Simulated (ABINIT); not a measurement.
# HfB (Fm-3m) in ABINIT: reference runs

Reference runs on HfB: the cell as given and a disturbed copy.

Everything below comes from runs of ABINIT 10.8.3 (patched build). Logs are shortened: lines on timing, memory, paths and dates and some standing lists are left out, and cuts for length are marked. The log counts tension as positive stress, the text compression.

## Step 1: Starting point

Symmetry: Fm-3m, No. 225, cubic system. The conventional cell has a = 4.620 Å, b = 4.620 Å, c = 4.620 Å, α = 90.00°, β = 90.00°, γ = 90.00°. Hf (site symmetry m-3m) is surrounded by 6 B at 2.31 Å. B (site symmetry m-3m) has 6 Hf at 2.31 Å as nearest neighbours.

## Step 2: Single point, PBE

File run.abi:

```
# Pseudopotentials
pp_dirpath "./"
pseudos "Hf.GGA_PBE-JTH.xml, B.GGA_PBE-JTH.xml"

# Structure
acell 6.1734202868 6.1734202868 6.1734202868
rprim
     0.0000000000     0.7071067812     0.7071067812
     0.7071067812     0.0000000000     0.7071067812
     0.7071067812     0.7071067812     0.0000000000
ntypat 2
znucl 72 5
natom 2
typat 1 2
xred
     0.5000000000     0.5000000000     0.5000000000
     0.0000000000     0.0000000000     0.0000000000

# Plane-wave basis
ecut 19.0
pawecutdg 38.0

# k points
kptopt 1
ngkpt 10 10 10
nshiftk 1
shiftk 0.0 0.0 0.0

# Exchange and correlation
ixc 11

# Bands and occupations
nband 12
occopt 3
tsmear 0.05 eV

# SCF cycle
nstep 100
tolvrs 1.0e-9

# Output
iomode 3
prtwf 0
prtden 0
prteig 0
prtebands 0
```

Potentials or basis: JTH PAW PBE v2.0.

Started as:

```bash
$ abinit run.abi > log 2>&1
```

run.abo:

```text
.Version 10.8.3 of ABINIT
 Symmetries : space group Fm -3 m (#225); Bravais cF (face-center cubic)
================================================================================
 Values of the parameters that define the memory need of the present run
     intxc =       0    ionmov =       0      iscf =      17    lmnmax =      18
     lnmax =       6     mgfft =      27  mpssoang =       3    mqgrid =    3001
     natom =       2  nloc_mem =       2    nspden =       1   nspinor =       1
    nsppol =       1      nsym =      48    n1xccc =       1    ntypat =       2
    occopt =       3   xclevel =       2
       mpw =         678          nfft =       19683          nkpt =          47
 PAW method is used; the additional fine FFT grid is defined by:
   mgfftf=        36    nfftf =     46656
================================================================================
================================================================================

--------------------------------------------------------------------------------
------------- Echo of variables that govern the present computation ------------
--------------------------------------------------------------------------------
 -outvars: echo values of preprocessed input variables --------
            acell      6.1734202868E+00  6.1734202868E+00  6.1734202868E+00 Bohr
              amu      1.78490000E+02  1.08110000E+01
             ecut      1.90000000E+01 Hartree
              ixc          11
         kptrlatt       10    0    0      0   10    0      0    0   10
          kptrlen      6.17342029E+01
            natom           2
            nband          12
            ngfft          27      27      27
          ngfftdg          36      36      36
             nkpt          47
            nstep         100
             nsym          48
           ntypat           2
           occopt           3
        pawecutdg      3.80000000E+01 Hartree
         pawxcdev           0
           prtden           0
        prtebands           0
           prteig           0
            prtwf           0
            rprim      0.0000000000E+00  7.0710678120E-01  7.0710678120E-01
                       7.0710678120E-01  0.0000000000E+00  7.0710678120E-01
                       7.0710678120E-01  7.0710678120E-01  0.0000000000E+00
          spgroup         225
           tolvrs      1.00000000E-09
           tsmear      1.83746611E-03 Hartree
            typat      1  2
           useylm           1
           xangst      2.3099999985E+00  2.3099999985E+00  2.3099999985E+00
                       0.0000000000E+00  0.0000000000E+00  0.0000000000E+00
            xcart      4.3652673480E+00  4.3652673480E+00  4.3652673480E+00
                       0.0000000000E+00  0.0000000000E+00  0.0000000000E+00
             xred      5.0000000000E-01  5.0000000000E-01  5.0000000000E-01
                       0.0000000000E+00  0.0000000000E+00  0.0000000000E+00
            znucl       72.00000    5.00000

[... 126 lines left out ...]
    1       0.000000000000      0.000000000000      0.000000000000
    2       0.000000000000      0.000000000000      0.000000000000

 cartesian coordinates (angstrom) at end:
    1      2.30999999849023     2.30999999849023     2.30999999849023
    2      0.00000000000000     0.00000000000000     0.00000000000000

 cartesian forces (hartree/bohr) at end:
    1     -0.00000000000000    -0.00000000000000    -0.00000000000000
    2     -0.00000000000000    -0.00000000000000    -0.00000000000000
 frms,max,avg= 0.0000000E+00 0.0000000E+00   0.000E+00  0.000E+00  0.000E+00 h/b

 cartesian forces (eV/Angstrom) at end:
    1     -0.00000000000000    -0.00000000000000    -0.00000000000000
    2     -0.00000000000000    -0.00000000000000    -0.00000000000000
 frms,max,avg= 0.0000000E+00 0.0000000E+00   0.000E+00  0.000E+00  0.000E+00 e/A
 length scales=  6.173420286800  6.173420286800  6.173420286800 bohr
              =  3.266833326885  3.266833326885  3.266833326885 angstroms
 Fermi (or HOMO) energy (hartree) =  -0.02130   Average Vxc (hartree)=  -0.45593
 Eigenvalues (hartree) for nkpt=  47  k points:
 kpt#   1, nband= 12, wtk=  0.00100, kpt=  0.0000  0.0000  0.0000 (reduced coord)
  -2.21684   -1.05965   -1.05965   -1.05965   -0.37230    0.06062    0.06062    0.06062
   0.12496    0.12496    0.12498    0.13536
      occupation numbers for kpt#   1
   2.00000    2.00000    2.00000    2.00000    2.00000    0.00000    0.00000    0.00000
   0.00000    0.00000    0.00000    0.00000
 prteigrs : prtvol=0 or 1, do not print more k-points.

--- !EnergyTerms
iteration_state     : {dtset: 1, }
comment             : Components of total free energy in Hartree
kinetic             :  7.23678922318157E+00
hartree             :  5.79703717316047E+00
xc                  : -1.02537418418624E+01
Ewald energy        : -4.46676344695619E+01
psp_core            :  8.74796803189603E+00
local_psp           : -3.91673745736113E-03
PAW spherical_terms : -1.97717266378224E+01
internal            : -5.29152252584660E+01
'-kT*entropy'       : -4.15182704168431E-04
total_energy        : -5.29156404411702E+01
total_energy_eV     : -1.43990793049813E+03
...

--- !EnergyTermsDC
iteration_state     : {dtset: 1, }
comment             : '"Double-counting" decomposition of free energy'
band_energy         : -1.17312717942783E+01
Ewald energy        : -4.46676344695619E+01
psp_core            :  8.74796803189603E+00
xc_dc               : -1.05928589524145E+01
PAW spherical_terms :  5.32857023374658E+00
internal            : -5.29152269506122E+01
'-kT*entropy'       : -4.15182704168431E-04
total_energy_dc     : -5.29156421333164E+01
total_energy_dc_eV  : -1.43990797654378E+03
...

--- !EnergyTermsWithPAWCore
iteration_state     : {dtset: 1, }
comment             : 'Components of total free energy, including PAW core contributions'
Total energy        : -1.51033540490641E+04
Total energy DC     : -1.51033540507562E+04
Total energy (eV)   : -4.10983200638884E+05
Total energy DC (eV): -4.10983200684929E+05
...

 Cartesian components of stress tensor (hartree/bohr^3)
  sigma(1 1)= -1.04709292E-03  sigma(3 2)=  0.00000000E+00
  sigma(2 2)= -1.04709292E-03  sigma(3 1)=  0.00000000E+00
  sigma(3 3)= -1.04709292E-03  sigma(2 1)=  0.00000000E+00

-Cartesian components of stress tensor (GPa)         [Pressure=  3.0807E+01 GPa]
- sigma(1 1)= -3.08065374E+01  sigma(3 2)=  0.00000000E+00
- sigma(2 2)= -3.08065374E+01  sigma(3 1)=  0.00000000E+00
- sigma(3 3)= -3.08065374E+01  sigma(2 1)=  0.00000000E+00

== END DATASET(S) ==============================================================
================================================================================

 -outvars: echo values of variables after computation  --------
            acell      6.1734202868E+00  6.1734202868E+00  6.1734202868E+00 Bohr
           etotal     -5.2915642133E+01
            fcart     -0.0000000000E+00 -0.0000000000E+00 -0.0000000000E+00
                      -0.0000000000E+00 -0.0000000000E+00 -0.0000000000E+00
            rprim      0.0000000000E+00  7.0710678120E-01  7.0710678120E-01
                       7.0710678120E-01  0.0000000000E+00  7.0710678120E-01
                       7.0710678120E-01  7.0710678120E-01  0.0000000000E+00
           strten     -1.0470929229E-03 -1.0470929229E-03 -1.0470929229E-03
                       0.0000000000E+00  0.0000000000E+00  0.0000000000E+00
           xangst      2.3099999985E+00  2.3099999985E+00  2.3099999985E+00
                       0.0000000000E+00  0.0000000000E+00  0.0000000000E+00
             xred      5.0000000000E-01  5.0000000000E-01  5.0000000000E-01
                       0.0000000000E+00  0.0000000000E+00  0.0000000000E+00
 Calculation completed.
```

Run time: 7.9 s. Hardware: 1 thread of AMD EPYC 9R45 (Zen 5), shared host; peak memory 0.11 GiB.

Results:

- Free energy: -1439.9080 eV
- Pressure: 30.8 GPa
- Band gap on the k mesh: none (metal or under the smearing width)
- Valence electrons inside the program's atomic spheres: Hf 9.76; B 1.83

Levels at points of the mesh, in eV from the Fermi level:
| k point | band 5 | band 6 | band 7 | band 8 | band 9 | band 10 | band 11 | band 12 |
| --- | --- | --- | --- | --- | --- | --- | --- | --- |
| (0.00, 0.00, 0.00) | -9.55 | 2.23 | 2.23 | 2.23 | 3.98 | 3.98 | 3.98 | 4.26 |
| (0.50, 0.00, 0.00) | -5.00 | -4.06 | -1.35 | -1.35 | 6.58 | 6.58 | 7.63 | 8.50 |
| (0.50, 0.50, 0.00) | -6.73 | -1.08 | -0.90 | 2.38 | 2.38 | 6.30 | 7.96 | 7.96 |

Caveat: the pressure on the cell as given is tens of GPa. The run has no spin-orbit coupling, so splittings on Hf are missing.

## Step 3: Single point, PBE (atoms moved at random, drawn with an rms of 0.05 Å)

Changes to run.abi since step 2:

```diff
@@ -5,3 +5,3 @@
 # Structure
-acell 6.1734202868 6.1734202868 6.1734202868
+acell 3.2668333291 3.2668333291 3.2668333291 Angstrom
 rprim
@@ -15,7 +15,10 @@
 xred
-     0.5000000000     0.5000000000     0.5000000000
-     0.0000000000     0.0000000000     0.0000000000
+     0.4967940000     0.5114140000     0.5084570000
+    -0.0096450000    -0.0053920000    -0.0071830000
+chkprim 0
+chksymtnons 0
+tolsym 1.0e-6
 
 # Plane-wave basis
-ecut 19.0
+ecut 517.016339 eV
 pawecutdg 38.0
@@ -46 +49,2 @@
 prtebands 0
+enunit 1
```

Potentials or basis: JTH PAW PBE v2.0.

Started as:

```bash
$ abinit run.abi > log 2>&1
```

run.abo:

```text
.Version 10.8.3 of ABINIT
 Symmetries : space group P1 (#  1); Bravais aP (primitive triclinic)
================================================================================
 Values of the parameters that define the memory need of the present run
     intxc =       0    ionmov =       0      iscf =      17    lmnmax =      18
     lnmax =       6     mgfft =      27  mpssoang =       3    mqgrid =    3001
     natom =       2  nloc_mem =       2    nspden =       1   nspinor =       1
    nsppol =       1      nsym =       1    n1xccc =       1    ntypat =       2
    occopt =       3   xclevel =       2
       mpw =         678          nfft =       19683          nkpt =         504
 PAW method is used; the additional fine FFT grid is defined by:
   mgfftf=        36    nfftf =     46656
================================================================================
================================================================================

--------------------------------------------------------------------------------
------------- Echo of variables that govern the present computation ------------
--------------------------------------------------------------------------------
 -outvars: echo values of preprocessed input variables --------
            acell      6.1734202910E+00  6.1734202910E+00  6.1734202910E+00 Bohr
              amu      1.78490000E+02  1.08110000E+01
          chkprim           0
      chksymtnons           0
             ecut      1.90000000E+01 Hartree
           enunit           1
                       outvar_i_n : Printing only first  50 k-points.
              ixc          11
                       outvar_i_n : Printing only first  50 k-points.
         kptrlatt       10    0    0      0   10    0      0    0   10
          kptrlen      6.17342029E+01
            natom           2
            nband          12
            ngfft          27      27      27
          ngfftdg          36      36      36
             nkpt         504
            nstep         100
             nsym           1
           ntypat           2
                       prtocc : prtvol=0, do not print more k-points.
           occopt           3
        pawecutdg      3.80000000E+01 Hartree
         pawxcdev           0
           prtden           0
        prtebands           0
           prteig           0
            prtwf           0
            rprim      0.0000000000E+00  7.0710678120E-01  7.0710678120E-01
                       7.0710678120E-01  0.0000000000E+00  7.0710678120E-01
                       7.0710678120E-01  7.0710678120E-01  0.0000000000E+00
          spgroup           1
           tolsym      1.00000000E-06
           tolvrs      1.00000000E-09
           tsmear      1.83746611E-03 Hartree
            typat      1  2
           useylm           1
                       outvars : Printing only first  50 k-points.
           xangst      2.3559020101E+00  2.3221298101E+00  2.3289604801E+00
                      -2.9048250001E-02 -3.8872680001E-02 -3.4735470001E-02
            xcart      4.4520095785E+00  4.3881893698E+00  4.4010974654E+00
                      -5.4893236938E-02 -7.3458718982E-02 -6.5640525156E-02
             xred      4.9679400000E-01  5.1141400000E-01  5.0845700000E-01
                      -9.6450000000E-03 -5.3920000000E-03 -7.1830000000E-03
            znucl       72.00000    5.00000

================================================================================

 chkinp: Checking input parameters for consistency.

================================================================================
== DATASET  1 ==================================================================

--- !DatasetInfo
iteration_state: {dtset: 1, }
dimensions: {natom: 2, nkpt: 504, mband: 12, nsppol: 1, nspinor: 1, nspden: 1, mpw: 678, }
cutoff_energies: {ecut:  19.0, pawecutdg:  38.0, }
electrons: {nelect:   1.50000000E+01, charge:   0.00000000E+00, occopt:   3.00000000E+00, tsmear:   1.83746611E-03, }
meta: {optdriver: 0, ionmov: 0, optcell: 0, iscf: 17, paral_kgb: 0, }
...

[... 86 lines left out ...]
xred      :
- [  4.9679E-01,   5.1141E-01,   5.0846E-01, Hf]
- [ -9.6450E-03,  -5.3920E-03,  -7.1830E-03,  B]
cartesian_forces: # hartree/bohr
- [ -1.63328450E-02,  -1.10161385E-02,  -1.16062108E-02, ]
- [  1.63328450E-02,   1.10161385E-02,   1.16062108E-02, ]
force_length_stats: {min:   2.28652851E-02, max:   2.28652851E-02, mean:   2.28652851E-02, }
...

 Integrated electronic density in atomic spheres:
 ------------------------------------------------
 Atom  Sphere_radius  Integrated_density
    1        2.41119          9.77328385
    2        1.70617          1.84775772

================================================================================

 ----iterations are completed or convergence reached----

 Mean square residual over all n,k,spin=   19.114E-07; max=  85.887E-05
 reduced coordinates (array xred) for    2 atoms
       0.496794000000      0.511414000000      0.508457000000
      -0.009645000000     -0.005392000000     -0.007183000000
 rms dE/dt=  1.1384E-01; max dE/dt=  1.2196E-01; dE/dt below (all hartree)
    1       0.098787041179      0.121962091084      0.119388144553
    2      -0.098718164201     -0.121960804927     -0.119383104980

 cartesian coordinates (angstrom) at end:
    1      2.35590201005791     2.32212981005708     2.32896048005725
    2     -0.02904825000071    -0.03887268000096    -0.03473547000085

 cartesian forces (hartree/bohr) at end:
    1     -0.01633284500337    -0.01101613849944    -0.01160621077501
    2      0.01633284500337     0.01101613849944     0.01160621077501
 frms,max,avg= 1.3201278E-02 1.6332845E-02   3.582E-06 -4.160E-06 -3.730E-06 h/b

 cartesian forces (eV/Angstrom) at end:
    1     -0.83986865841302    -0.56647261763082    -0.59681535402198
    2      0.83986865841302     0.56647261763082     0.59681535402198
 frms,max,avg= 6.7883703E-01 8.3986866E-01   1.842E-04 -2.139E-04 -1.918E-04 e/A
 length scales=  6.173420290987  6.173420290987  6.173420290987 bohr
              =  3.266833329100  3.266833329100  3.266833329100 angstroms
 Fermi (or HOMO) energy (eV) =  -0.55992   Average Vxc (eV)= -12.40255
 Eigenvalues (   eV  ) for nkpt= 504  k points:
 kpt#   1, nband= 12, wtk=  0.00100, kpt=  0.0000  0.0000  0.0000 (reduced coord)
 -60.32576  -28.84342  -28.83937  -28.83759  -10.12232    1.39185    1.52005    1.59332
   2.87956    3.09116    3.73252    4.17139
 prteigrs : prtvol=0 or 1, do not print more k-points.

--- !EnergyTerms
iteration_state     : {dtset: 1, }
comment             : Components of total free energy in Hartree
kinetic             :  7.24494422624932E+00
hartree             :  5.81121021190617E+00
xc                  : -1.02556827819824E+01
Ewald energy        : -4.46497325044128E+01
psp_core            :  8.74796801409847E+00
local_psp           : -3.78917250607607E-02
PAW spherical_terms : -1.97738524218514E+01
internal            : -5.29130369810534E+01
'-kT*entropy'       : -3.42387241943521E-04
total_energy        : -5.29133793682953E+01
total_energy_eV     : -1.43984640357081E+03
...

--- !EnergyTermsDC
iteration_state     : {dtset: 1, }
comment             : '"Double-counting" decomposition of free energy'
band_energy         : -1.17332597712391E+01
Ewald energy        : -4.46497325044128E+01
psp_core            :  8.74796801409847E+00
xc_dc               : -1.06066274494710E+01
PAW spherical_terms :  5.32859848286316E+00
internal            : -5.29130532281612E+01
'-kT*entropy'       : -3.42387241943521E-04
total_energy_dc     : -5.29133956154032E+01
total_energy_dc_eV  : -1.43984684567713E+03
...

--- !EnergyTermsWithPAWCore
iteration_state     : {dtset: 1, }
comment             : 'Components of total free energy, including PAW core contributions'
Total energy        : -1.51033517879912E+04
Total energy DC     : -1.51033518042383E+04
Total energy (eV)   : -4.10983139111956E+05
Total energy DC (eV): -4.10983139554063E+05
...

 Cartesian components of stress tensor (hartree/bohr^3)
  sigma(1 1)= -1.09347427E-03  sigma(3 2)=  1.29394810E-05
  sigma(2 2)= -1.06207675E-03  sigma(3 1)=  1.94304766E-05
  sigma(3 3)= -1.06509720E-03  sigma(2 1)=  1.83819656E-05

-Cartesian components of stress tensor (GPa)         [Pressure=  3.1585E+01 GPa]
- sigma(1 1)= -3.21711237E+01  sigma(3 2)=  3.80692675E-01
- sigma(2 2)= -3.12473767E+01  sigma(3 1)=  5.71664357E-01
- sigma(3 3)= -3.13362414E+01  sigma(2 1)=  5.40816100E-01

== END DATASET(S) ==============================================================
================================================================================

 -outvars: echo values of variables after computation  --------
            acell      6.1734202910E+00  6.1734202910E+00  6.1734202910E+00 Bohr
           etotal     -5.2913395615E+01
            fcart     -1.6332845003E-02 -1.1016138499E-02 -1.1606210775E-02
                       1.6332845003E-02  1.1016138499E-02  1.1606210775E-02
            rprim      0.0000000000E+00  7.0710678120E-01  7.0710678120E-01
                       7.0710678120E-01  0.0000000000E+00  7.0710678120E-01
                       7.0710678120E-01  7.0710678120E-01  0.0000000000E+00
           strten     -1.0934742692E-03 -1.0620767456E-03 -1.0650971975E-03
                       1.2939481026E-05  1.9430476574E-05  1.8381965615E-05
           xangst      2.3559020101E+00  2.3221298101E+00  2.3289604801E+00
                      -2.9048250001E-02 -3.8872680001E-02 -3.4735470001E-02
             xred      4.9679400000E-01  5.1141400000E-01  5.0845700000E-01
                      -9.6450000000E-03 -5.3920000000E-03 -7.1830000000E-03
 Calculation completed.
```

Run time: 59 s. Hardware: 1 thread of AMD EPYC 9R45 (Zen 5), shared host; peak memory 0.25 GiB.

Results:

- Free energy: -1439.8468 eV
- Pressure: 31.6 GPa
- Largest force: 1.176 eV/Å
- Band gap on the k mesh: none (metal or under the smearing width)
- Valence electrons inside the program's atomic spheres: Hf 9.77; B 1.85

Forces on the atoms (eV/Å):
```
Hf  -0.840 -0.566 -0.597
B    0.840  0.566  0.597
```
